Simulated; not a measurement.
The system is ScAs.

```
As Sc
1.0
     0.00000    2.73200    2.73200
     2.73200    0.00000    2.73200
     2.73200    2.73200    0.00000
As Sc
1 1
Cartesian
  2.7320 2.7320 2.7320
  0.0000 0.0000 0.0000
```

- Program: an electronic-structure code
- Task: relaxation of cell and atoms
- Functional: HSEsol
- Potentials or basis: built-in PAW
- Cutoff: 420 eV (not typed: the program's choice for these potentials)
- k mesh: 4 × 4 × 4
- Occupations: fermi-dirac, width 0.05 eV
- Spin: no spin polarisation

At the start: volume 20.39 Å³/atom.

Problem. How do energy, volume and symmetry change on relaxing?

Solution. It ends after 5 steps and the volume is 19.89 Å³/atom (-2.4 %); space group Fm-3m (No. 225, to 0.05 Å).

Step by step:
```
step  energy change (eV)  largest force (eV/Å)  volume (Å³)
   1              0.0000                0.0000        40.78
   2             -0.0022                0.0000        38.95
   3             -0.0076                0.0000        39.82
   4             -0.0077                0.0000        39.79
   5             -0.0074                0.0000        39.79
```

Final structure:
```
As Sc
1.0
     0.00000    2.70958    2.70958
     2.70958    0.00000    2.70958
     2.70958    2.70958    0.00000
As Sc
1 1
Direct
  0.50000 0.50000 0.50000
  0.00000 0.00000 0.00000
```

Caveat: the k mesh is coarse (spacing up to 0.50 Å⁻¹), so the values aren't converged, least of all with exact exchange; the plane-wave basis is chosen anew once the cell has moved, so the energies of steps on either side of that aren't comparable; the PAW data sets come from PBE, with cores solved anew for the run's functional, which leaves a small shift of forces and pressure.

The HSEsol cell relaxation behind this (2 atoms in its input) took 19 s on 2 threads of Intel Xeon 6975P-C (Granite Rapids), with a peak memory of 0.75 GiB. Launch command: `dft run input.yaml --threads 2 --pin off --max-ram 5632MiB --backend cpu --events-out ev --progress --plain --runs-dir out`. The host was shared, and the program was a development build.
